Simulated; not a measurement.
Crystal: Mn2B.

```
Mn B
1.0
    -2.57400    2.57400    2.10400
     2.57400   -2.57400    2.10400
     2.57400    2.57400   -2.10400
Mn B
4 2
Direct
  0.83700 0.66300 0.50000
  0.33700 0.83700 0.17400
  0.16300 0.33700 0.50000
  0.66300 0.16300 0.82600
  0.75000 0.75000 0.00000
  0.25000 0.25000 0.00000
```

Alike in all runs: program unnamed; functional PBEsol; potentials or basis built-in PAW; cutoff 420 eV (not typed: the program's choice for these potentials); k mesh 8 × 8 × 8; occupations fermi-dirac, width 0.05 eV.

The same cell was started in several ways:

```csv
start,free energy over the lowest (meV/atom),net moment (μB),site or absolute moments (μB),gap
"collinear spin, ferromagnetic start of up to 4 μB",0.0,0.00,"Mn +0.00, -1.44, -0.00, +1.44; B -0.00",none (metal or under the smearing width)
no spin polarisation,14.8,-,-,none (metal or under the smearing width)
"collinear spin, antiferromagnetic start of up to 4 μB",0.0,0.07,"Mn +0.06, +1.41, -1.47; B -0.00",none (metal or under the smearing width)
```

Allowing spin polarisation gains 15 meV/atom. A still lower state may exist.

Caveats: the cell is far from rest, so the order of the states can change on relaxing; the starting moments weren't kept (some runs).

Run times: 3 timed runs behind this (PBEsol single point; inputs of 6 atoms) took 6 s to 13 min of wall time each, on 2 threads of Arm Neoverse V1. Launch command: `dft run input.yaml --threads 2 --pin off --max-ram 5632MiB --backend cpu --events-out ev --progress --plain --runs-dir out`. The hosts were shared, and the program was a development build.
